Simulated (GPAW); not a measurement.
Runs of GPAW 26.7.0 on W. It takes space group Im-3m (No. 229, cubic). The conventional cell has a = 3.165 Å, b = 3.165 Å, c = 3.165 Å, α = 90.00°, β = 90.00°, γ = 90.00°. W (site symmetry m-3m) has 8 W at 2.74 Å as nearest neighbours. 

```tsv
task	level	potentials or basis	cell	k mesh	cutoff (eV)	maxiter	optimizer	fmax	max steps	convergence	mesh quality	gap on the mesh (eV)	pressure (GPa)	relaxed volume (Å³/atom)
relaxation of cell and atoms	r2SCAN+D4	GPAW PAW data sets (gpaw-data 1.2.1), pw	relaxed	12 × 12 × 12	600	150	BFGS	0.02 eV/Å	60	density=1e-05 forces=0.0001	not flagged	none	0.0	15.90
relaxation of cell and atoms	r2SCAN	GPAW PAW data sets (gpaw-data 1.2.1), pw	relaxed	12 × 12 × 12	600	150	BFGS	0.02 eV/Å	60	density=1e-05 forces=0.0001	not flagged	none	0.0	15.99
relaxation of cell and atoms	r2SCAN+D3(BJ)	GPAW PAW data sets (gpaw-data 1.2.1), pw	relaxed	12 × 12 × 12	600	150	BFGS	0.02 eV/Å	60	density=1e-05 forces=0.0001	not flagged	none	0.2	15.82
single point	PBE	PAW data sets generated in the run's folder for this functional, pw	as given	9 × 9 × 9	450	120	-	-	-	default	not flagged	none	(a)	-
```

Alike in all rows: no spin polarisation; smearing fermi-dirac 0.05 eV.

Problem. Fill in the values left out.

Solution. (a) 4.8.

Caveats: the real-space grid changes only in steps as the cell moves (some runs); the PAW data sets were made with another functional, which shifts forces and pressure a little (some runs); pairwise dispersion overbinds metals, which lowers pressure and volume (some runs); the cutoff is short for stress and forces, so pressures can be off by a GPa or more (some runs).

A k mesh can miss the band edges, and the runs leave out spin-orbit coupling on W.

A gap of «none» marks a metal or a gap under the smearing width.

Wall times: PBE single point, 8.4 s; r2SCAN+D3(BJ) cell relaxation, 54 s; r2SCAN+D4 cell relaxation, 77 s; r2SCAN cell relaxation, 88 s. They ran on one thread of Arm Neoverse V1 or Arm Neoverse V2. Each time covers all that its run computed. The hosts were shared with other jobs, which can slow a run.
